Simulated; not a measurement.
**CsI (Pm-3m): projected density of states in Python**

A script is to give a projected density of states; the system is CsI (Pm-3m).

Computed with an electronic-structure code through its Python package. Level of theory: DFT PBE, plane waves, PAW.

## Step 1: The structure

Symmetry: Pm-3m, No. 221, cubic system. The conventional cell has a = 4.567 Å, b = 4.567 Å, c = 4.567 Å, α = 90.00°, β = 90.00°, γ = 90.00°. Around Cs (site symmetry m-3m) lie 8 I at 3.95 Å. I (site symmetry m-3m) has 8 Cs at 3.95 Å as nearest neighbours.

No structure file is read: the coordinates are typed or built in the script.

## Step 2: Script

File csi_pdos.py:

```python
"""Which atoms and shells make the states of CsI."""

import warnings

import dft as az
import numpy as np


def main() -> None:
    warnings.simplefilter("ignore", az.DeckWarning)

    csi = (
        az.Lattice.cubic(4.5667)
        .space_group(221)
        .atom("Cs", [0.0, 0.0, 0.0])
        .atom("I", [0.5, 0.5, 0.5])
    )

    model = (
        csi.calculation()
        .functional("pbe")
        .kpoints(5, 5, 5)
        .occupations("fixed")
        .scf(extra_bands=10)
        .density_of_states(projected=True, energy_step=0.1)
    )
    planned = model.session().plan(threads=1)
    facts = planned.describe()
    print("plan:", facts["n_bands"], "bands,", len(facts["kpoints_frac"]), "k-points, plane waves", facts["n_pw_range"], "grid", facts["fft_dense"])
    done = planned.execute()
    rep = done.report

    dos = done.density_of_states()
    energy = np.asarray(dos.energies_ev) - dos.fermi_ev
    curves = {}
    for site in done.projected_density_of_states().sites:
        for shell in site.shells:
            weight = sum(np.sum(curve.g_bin_mean_per_ev, axis=0) for curve in shell.curves)
            name = f"{site.species} {shell.label}"
            curves[name] = curves.get(name, 0) + weight

    print("E-EF   " + " ".join(f"{name:>8s}" for name in curves))
    for e in np.arange(-10, 4 + 0.1, 1.0):
        print(f"{e:5.1f}  " + " ".join(f"{np.interp(e, energy, g):8.3f}" for g in curves.values()))


if __name__ == "__main__":
    main()
```

## Step 3: The calls as engine input

The engine receives this input:

```yaml
crystal:
  lattice:
    bravais: cubic
    a: 4.5667
  space_group: 221
  atoms:
    - { symbol: Cs, position: [0.0, 0.0, 0.0] }
    - { symbol: I, position: [0.5, 0.5, 0.5] }
kpoints:
  mp_grid:
    grid: [5, 5, 5]
hamiltonian:
  xc: pbe
scf:
  n_extra_bands: 10
  occupations:
    method: fixed
output:
  dos:
    de: 0.1
    projected: true
```

## Step 4: The run

Command:

```bash
> python csi_pdos.py
```

Standard output:

```text
plan: 23 bands, 10 k-points, plane waves [1848, 1876] grid [32, 32, 32]
E-EF      Cs 5S    Cs 6S    Cs 5P     I 5S     I 5P     I 4D
-10.0     0.000    0.000    0.000    0.000    0.000    0.000
 -9.0     0.000    0.000    0.000    0.000    0.000    0.000
 -8.0     0.000    0.000    0.000    0.000    0.000    0.000
 -7.0     0.000    0.058   12.665    0.055    0.055    0.000
 -6.0     0.000    0.000    0.000    0.000    0.000    0.000
 -5.0     0.000    0.000    0.000    0.000    0.000    0.000
 -4.0     0.000    0.000    0.000    0.000    0.000    0.000
 -3.0     0.000    0.000    0.000    0.000    0.000    0.000
 -2.0     0.000    0.000    0.000    0.000    0.000    0.000
 -1.0     0.013    0.423    0.143    0.014    6.347    0.000
  0.0     0.000    0.000    0.004    0.000    0.729    0.000
  1.0     0.000    0.000    0.000    0.000    0.000    0.000
  2.0     0.000    0.000    0.000    0.000    0.000    0.000
  3.0     0.000    0.000    0.000    0.000    0.000    0.000
  4.0     0.000    0.002    0.000    0.001    0.000    0.000
```

It took 1.8 s on 1 thread of Arm Neoverse V2, shared host; peak memory 0.38 GiB.

Lines on the test bed's own set-up are left out of the output.

## Step 5: Size and end state of the run

The report of the run holds:

```
                                                                  item         value
                                                     SCF cycles in all             6
                                                       k-points solved            10
                                                           plane waves          1863
                                                                 bands            23
                                                     valence electrons            26
                                                      free energy (eV)  -13186.73878
                                                      Fermi level (eV)         3.938
lowest empty less highest filled level on the mesh, by band count (eV)         3.934
```

## Step 6: Density of states

From dos.tsv among the run's results, states per cell in windows of 2 eV from the Fermi level (on a coarse mesh the curve is spiky, and it ends where the bands solved end):

```
from  to  states
 -10  -8    0.00
  -8  -6    6.00
  -6  -4    0.00
  -4  -2    0.00
  -2   0    6.00
   0   2    0.00
   2   4    0.00
   4   6    4.17
   6   8    6.54
```

## Step 7: What came out

| quantity | value |
| --- | --- |
| free energy | -13186.7388 eV (-6593.3694 eV/atom) |
| gap on the mesh | 3.93 eV |

On the mesh the gap is 3.93 eV; the true edges may lie between its points. No spin-orbit coupling was included, so the levels of the heavy atoms aren't split. Along an axis with an odd division the mesh misses the point at one half; a gap read on a finite mesh is an upper bound on this functional's gap. Under fixed occupations the level called the Fermi level is the highest filled one on the SCF mesh; off the mesh a filled band can lie a little above it. The empty d shell of the heavier alkali and alkaline-earth atoms, which makes much of a conduction band, may have no channel. The crystal has a gap of about 3.93 eV on the mesh; bins of finite width blur the band edges. Curves are summed over the cell's atoms. Only shells that the potentials hold have channels, so projections don't add up to the total, least of all where a shell is missing (p of most metals); heights and places of peaks move with the mesh. The density of states is complete only as far up as bands were computed.
